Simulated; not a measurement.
Wanted: the native input for a run.

| Item | Value |
| --- | --- |
| Task | relaxation of cell and atoms |
| Functional | PBEsol |
| Dispersion | D3(BJ) |
| Potentials or basis | built-in PAW |
| Cutoff | 420 eV (not typed: the program's choice for these potentials) |
| k mesh | 8 × 6 × 3 |
| Occupations | fermi-dirac, width 0.05 eV |
| Spin | collinear spin, ferromagnetic start |
| Starting moments | [0.0, 0.0, 3.0, 3.0, 0.0, 0.0] μB |

The system is CrSBr.

```xyz
6
Lattice="3.5405 0.0000 0.0000 0.0000 4.7555 0.0000 0.0000 0.0000 8.3940" Properties=species:S:1:pos:R:3 pbc="T T T"
Br    1.7702    2.3777    2.8040
Br    0.0000    0.0000    5.5901
Cr    0.0000    2.3777    1.0178
Cr    1.7702    0.0000    7.3762
S     0.0000    0.0000    0.5918
S     1.7702    2.3777    7.8023
```

The cell is a database's computed one.

The input as run:

input.yaml

```yaml
crystal:
  lattice:
    - [3.54045614, 0.0, 0.0]
    - [0.0, 4.75547185, 0.0]
    - [0.0, 0.0, 8.39404235]
  atoms:
    - { symbol: Br, position: [0.5, 0.5, 0.33404214] }
    - { symbol: Br, position: [0.0, 0.0, 0.66595786] }
    - { symbol: Cr, position: [0.0, 0.5, 0.1212566], spin: 3.0 }
    - { symbol: Cr, position: [0.5, 0.0, 0.8787434], spin: 3.0 }
    - { symbol: S, position: [0.0, 0.0, 0.07049857] }
    - { symbol: S, position: [0.5, 0.5, 0.92950143] }
hamiltonian:
  xc: pbesol
  pseudopotentials: { kind: paw }
  dispersion: d3bj
magnetization:
  spin_polarized: true
kpoints:
  mp_grid: { grid: [8, 6, 3] }
scf:
  occupations: { method: fermi_dirac, width: 0.05 }
output:
  forces: true
  stress: true
relax:
  f_tol: 0.01
  max_steps: 40
  cell: { stress_tol: 0.05 }
```

Potentials or basis: built-in PAW.

Launch:

```sh
$ dft run input.yaml --threads 2 --pin off --max-ram 5632MiB --backend cpu --events-out ev --progress --plain --runs-dir out
```

Results of the run:

- Relaxed volume: 20.71 Å³/atom
- Relaxed cell: a = 3.514 Å, b = 4.658 Å, c = 7.591 Å, α = 90.00°, β = 90.00°, γ = 90.00°
- Space group after relaxing (to 0.05 Å): Pmmn (No. 59)
- Energy gained by relaxing: 34.3 meV/atom
- Ionic steps: 12
- Pressure after relaxing: 0.0 GPa
- Net moment: 6.00 μB per cell
- Absolute moment: 6.56 μB per cell
- Site moments: Br +0.02; Cr +2.66; S -0.08 μB

Caveat: the plane-wave basis is chosen anew once the cell has moved, so the energies of steps on either side of that aren't comparable; only a ferromagnetic start was run, and an antiferromagnetic order may lie lower in energy; the PAW data sets come from PBE, with cores solved anew for the run's functional, which leaves a small shift of forces and pressure.

Wall time 2.3 min on 2 threads of Intel(R) Xeon(R) Platinum 8488C (Sapphire Rapids), on a shared host, peak memory 0.71 GiB.
